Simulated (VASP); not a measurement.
The system is GaP.

```
Ga P
1.0
     3.84172    0.00000    0.00000
    -1.92086    3.32703    0.00000
     0.00000    0.00000    6.33293
Ga P
2 2
Cartesian
  0.0000 2.2180 0.0003
  1.9209 1.1090 3.1668
  0.0000 2.2180 2.3682
  1.9209 1.1090 5.5346
```

Measurements of this composition are mostly on another form, of space group No. 216.

```yaml
Program: VASP 6.6.1
Task: relaxation of cell and atoms
Functional: optPBE-vdW
Potentials_or_basis: VASP PAW PBE potentials, release 64 (Ga_d, P)
Cutoff: 600 eV
k_mesh: 8 × 8 × 4
Occupations: fermi-dirac, width 0.05 eV
Spin: no spin polarisation
```

At the start: pressure 3.3 GPa; volume 20.24 Å³/atom.

How do energy, volume and symmetry change on relaxing?

Over 3 steps the energy falls by 8.3 meV/atom and the volume is 21.08 Å³/atom (+4.1 %); space group P6_3mc (No. 186, to 0.05 Å).

The path:
| step | energy change (eV) | largest force (eV/Å) | pressure (GPa) | volume (Å³) |
| --- | --- | --- | --- | --- |
| 1 | 0.0000 | 0.0148 | 3.28 | 80.94 |
| 2 | -0.0264 | 0.0117 | -1.32 | 85.90 |
| 3 | -0.0332 | 0.0028 | -0.03 | 84.30 |

Final structure:
```yaml
crystal:
  lattice:
    - [3.89324, 0.00000, 0.00000]
    - [-1.94662, 3.37165, 0.00000]
    - [0.00000, 0.00000, 6.42206]
  atoms:
    - { symbol: Ga, position: [0.33333, 0.66667, 0.00013] }
    - { symbol: Ga, position: [0.66667, 0.33333, 0.50013] }
    - { symbol: P, position: [0.33333, 0.66667, 0.37387] }
    - { symbol: P, position: [0.66667, 0.33333, 0.87387] }
```

Caveat: the PAW data sets were made with another functional, which shifts forces and pressure a little.

Timing: the optPBE-vdW cell relaxation behind this (4 atoms in its input) took 4 min on one MPI rank of AMD EPYC 9R45 (Zen 5). Command: `mpirun -np 1 vasp_std > vasp.out`. The host was shared, so the time is rough.
